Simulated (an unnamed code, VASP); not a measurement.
**Two plane-wave programs on Ni3Ge**

```
Ge Ni
1.0
     3.48262    0.00000    0.00000
     0.00000    3.48262    0.00000
     0.00000    0.00000    3.48262
Ge Ni
1 3
Direct
  0.00000 0.00000 0.00000
  0.50000 0.50000 0.00000
  0.00000 0.50000 0.50000
  0.50000 0.00000 0.50000
```

Change from the starting cell: volume scaled by 0.96.

Alike in both runs: task single point; functional PBE; k mesh 8 × 8 × 8; occupations fermi-dirac, width 0.05 eV; collinear spin, ferromagnetic start.

|  | VASP | unnamed code |
| --- | --- | --- |
| version | VASP 6.6.1 | unnamed code |
| potentials or method | VASP PAW PBE potentials, release 64 (Ge_d, Ni) | unnamed-code PAW |
| plane-wave cutoff (eV) | 520 | 420 |
| valence electrons in the cell | 44 | 68 |

VASP gave:

| Item | Value |
| --- | --- |
| gap on the k mesh at the Fermi level (eV) | none |
| pressure (GPa) | 18.9 |
| net moment per atom (μB) | 0.00 |

Problem. Estimate the unnamed code's values.

Solution. gap on the k mesh at the Fermi level (eV): none; pressure (GPa): 18.8; net moment per atom (μB): 0.00.

A gap of «none» marks a metal or a gap that the smearing closes. The functional is the same, so the differences come from potentials, cutoffs and numerics. The two sets of potentials don't hold the same shells in valence.

Caveats: the starting moments weren't kept (unnamed code).

Cost of the runs:

|  | VASP | unnamed code |
| --- | --- | --- |
| wall time | not given | 9.6 s |
| run on | 1 core | 2 threads |
| processor | Intel Xeon Platinum 8488C (Sapphire Rapids) | Arm Neoverse N1 |
| launch command | `mpirun -np 1 vasp_std > vasp.out` | `dft run input.yaml --threads 2 --pin off --max-ram 5120MiB --backend cpu --events-out ev --progress --plain --runs-dir out` |

Each time is that of a single run on a shared host, so it is rough. A time includes anything else that the run computed. The unnamed code was a development build.
